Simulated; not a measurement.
# Varying the input for Nb

All trials start from this input:

```yaml
crystal:
  lattice:
    - [-1.6588161896, 1.6588161896, 1.6588161896]
    - [1.6588161896, -1.6588161896, 1.6588161896]
    - [1.6588161896, 1.6588161896, -1.6588161896]
  atoms:
    - { symbol: Nb, position: [0.0, 0.0, 0.0] }
basis:
  ecutwfc: 420
kpoints:
  mp_grid: { grid: [10, 10, 10] }
hamiltonian:
  xc: pbe
scf:
  occupations: { method: gaussian, width: 0.1 }
output:
  forces: true
  stress: true
  eigenvalues: true
```

Command:

```bash
dft run input.yaml --threads 1 --pin off --max-ram 1331MiB --backend cpu --events-out ev --progress --plain --runs-dir out
```

The run converges in 6 SCF iterations on 47 irreducible k-points: pressure -0.84 GPa, no gap.

Settings here are deliberately varied, not converged. Each trial's input is given as a difference from the reference's; energies are extrapolated to zero smearing where there is one, and pressure is positive in compression. Charged cells sit in a uniform background, and their pressures hang on that convention.

Trial 1:

```diff
+total_charge: 0.1
 hamiltonian:
-  xc: pbe
+  xc: pbesol
+  hubbard:
+    sites: [{ species: Nb, l: d, u: 8.0, j: 1.1 }]
+    projectors: atomic
 output:
-  forces: true
+  forces: false
```

The run converges in 8 SCF iterations on 47 irreducible k-points: pressure -13.17 GPa (with the neutralising background of the charged cell), no gap. It warns that the count of filled bands differs between k-points. Under a U the state reached may not be the lowest.

Trial 2:

```diff
 basis:
-  ecutwfc: 420
+  ecutwfc: "12 Ha"
 scf:
-  occupations: { method: gaussian, width: 0.1 }
+  occupations: { method: gaussian }
+  convergence: { dr2_threshold: "1e-12 eV" }
```

The run converges in 7 SCF iterations on 47 irreducible k-points: energy 7.99 meV per atom above the reference, pressure -0.80 GPa, no gap. It warns that the cutoff lies under the recommended one, 420 eV for these potentials.

Trial 3:

```diff
 hamiltonian:
+  hubbard: { sites: [{ species: Nb, l: d, u_eff: 8.3 }] }
 scf:
-  occupations: { method: gaussian, width: 0.1 }
+  occupations: { method: tetrahedron }
+  lower_state_search: "off"
+  mixing: { beta: 0.061, preconditioner: local_kerker }
+  initial_density: { chi_scale: 0, normalization: atom }
+  max_iter: 95
```

The run converges in 25 SCF iterations on 47 irreducible k-points: pressure 21.32 GPa, no gap. It warns that the printed bands weren't solved further after the SCF; that the count of filled bands differs between k-points; that forces and stress under tetrahedra may miss the energy's slope.

Trial 4:

```diff
 crystal:
   atoms:
-    - { symbol: Nb, position: [0.0, 0.0, 0.0] }
+    - { symbol: Nb, position: [0.0, 0.0, 0.0], spin: 1.0 }
 kpoints:
-  mp_grid: { grid: [10, 10, 10] }
+  mp_grid: { grid: [2, 2, 2] }
 hamiltonian:
+  dispersion: none
 scf:
-  occupations: { method: gaussian, width: 0.1 }
+  occupations: { method: gaussian }
+  lower_state_search: "off"
+  mixing: { ndim: 3 }
+  initial_density: { chi_scale: 0, normalization: atom }
+  max_iter: 100
 output:
+  populations: true
+magnetization:
+  spin_polarized: true
```

The run converges in 12 SCF iterations on 3 irreducible k-points: pressure -22.01 GPa, no gap, cell moment 0.50 μB.

Trial 5:

```diff
+total_charge: -0.5
 kpoints:
-  mp_grid: { grid: [10, 10, 10] }
+  mp_grid: { grid: [7, 4, 5], shift: [0.5, 0.5, 0.5] }
 hamiltonian:
+  dispersion: none
 scf:
-  occupations: { method: gaussian, width: 0.1 }
+  occupations: { method: cold }
```

The run converges in 6 SCF iterations on 70 irreducible k-points: pressure -23.75 GPa (with the neutralising background of the charged cell), no gap. It warns that the mesh lowers the symmetry.

Trial 6:

```diff
 basis:
-  ecutwfc: 420
+  ecutwfc: "22 Ha"
 kpoints:
-  mp_grid: { grid: [10, 10, 10] }
+  mp_grid: { grid: [6, 6, 6] }
+  band_path: { path: [[0, 0, 0], [0.5, 0, 0], [0.5, 0.5, 0.5]], npoints: 4 }
 hamiltonian:
-  xc: pbe
+  xc: revpbe
+  hubbard: { sites: [{ species: Nb, l: d, u_eff: 5.5 }] }
+  dispersion: d3bjatm
 scf:
+  max_iter: 100
```

The run converges in 10 SCF iterations on 16 irreducible k-points: pressure -8.36 GPa, no gap. It warns that the count of filled bands differs between k-points.

Trial 7:

```diff
 hamiltonian:
-  xc: pbe
+  xc: rpbe
 scf:
+  algorithm: direct_min
+  max_iter: 55
```

The run converges in 4 SCF iterations on 47 irreducible k-points: pressure 2.03 GPa, no gap.

Trial 8:

```diff
 hamiltonian:
+  hubbard: { sites: [{ species: Nb, l: d, u_eff: 6.0 }] }
```

The run converges in 8 SCF iterations on 47 irreducible k-points: pressure 4.42 GPa, no gap. It warns that the count of filled bands differs between k-points.

Cost: 9 timed runs behind this took 1.1 to 4.7 s of wall time each (median 2.3 s), on one thread (processor not recorded). Among them: PBE single point (4 runs), 1.1 to 2.3 s each; PBEsol+U single point, 1.8 s; RPBE single point, 2.7 s; PBE+U single point (2 runs), 3.3 to 4.7 s each. The times give a sense of scale, and aren't a controlled comparison. The program was a development build.
